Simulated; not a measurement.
Runs of the program on ZrS3. The structure is monoclinic, space group P2_1/m (No. 11). Conventional cell: a = 5.178 Å, b = 3.652 Å, c = 9.198 Å, α = 90.00°, β = 97.42°, γ = 90.00°. Zr (site symmetry m) is surrounded by 8 S at 2.61 to 2.74 Å. S (site symmetry m) has 1 S at 2.06 Å as nearest neighbours. Around S (site symmetry m) lie 4 Zr at 2.61 to 2.74 Å. Around S (site symmetry m) lie 1 S at 2.06 Å. The cell comes from a database or a generator and needn't be the stable form of this composition.

| task | level | potentials or basis | U | cell | k mesh | cutoff (eV) | hubbard projectors | double counting | points for each segment of the path | gap on the mesh (eV) | pressure (GPa) | relaxed volume (Å³/atom) | largest force (eV/Å) |
| --- | --- | --- | --- | --- | --- | --- | --- | --- | --- | --- | --- | --- | --- |
| relaxation of cell and atoms | LDA+U | built-in PAW | Zr d U = 6.2 eV | relaxed | 5 × 7 × 3 | 420 | ortho-atomic (the default) | fll (the default) | - | 1.63 | 0.0 | 20.52 | - |
| relaxation of cell and atoms | PBEsol+D3(BJ) | built-in PAW | - | relaxed | 5 × 7 × 3 | 420 | - | - | - | 0.84 | 0.0 | (c) | 0.01 |
| band structure | PBE | NC with PseudoDojo standard (PBE files) | - | as given | 5 × 7 × 3 | 898 | - | - | 10 | 1.16 | 0.9 | - | 0.35 |
| relaxation of cell and atoms | BLYP+D3(BJ) | built-in PAW | - | relaxed | 5 × 7 × 3 | 420 | - | - | - | 1.16 | 0.0 | (a) | - |
| single point | PBE | built-in PAW | - | as given | 4 × 5 × 2 | 420 | - | - | - | 1.14 | (b) | - | 0.36 |

Alike in all rows: no spin polarisation; smearing fermi-dirac 0.05 eV.

Question: Estimate the missing entries.

Answer: (a) 20.10; (b) 1.0; (c) 19.14.

Caveats: odd divisions of the mesh miss points on the zone boundary, where band edges often lie, so the gap on the mesh can be too wide (some runs); the plane-wave basis is chosen anew once the cell has moved, so the energies of steps on either side of that aren't comparable (some runs); the PAW data sets come from PBE, with cores solved anew for the run's functional, which leaves a small shift of forces and pressure (some runs); this functional lacks dispersion, which binds the layers, so the pressure and a relaxed spacing across them are unreliable (some runs).

A k mesh can miss the band edges, and the runs leave out spin-orbit coupling on Zr.

Wall-clock times with 8 atoms in the input: PBE single point, 5.4 s; PBEsol+D3(BJ) cell relaxation, 47 s; BLYP+D3(BJ) cell relaxation, 48 s; LDA+U cell relaxation, 60 s; PBE band structure, 64 s. They ran on 4 threads of Arm Neoverse N1. Launch command: `dft run input.yaml --threads 4 --pin off --max-ram 10240MiB --backend cpu --events-out ev --progress --plain --runs-dir out`. The times give a sense of scale, and aren't a controlled comparison. The hosts were shared with other jobs. The program was a development build.
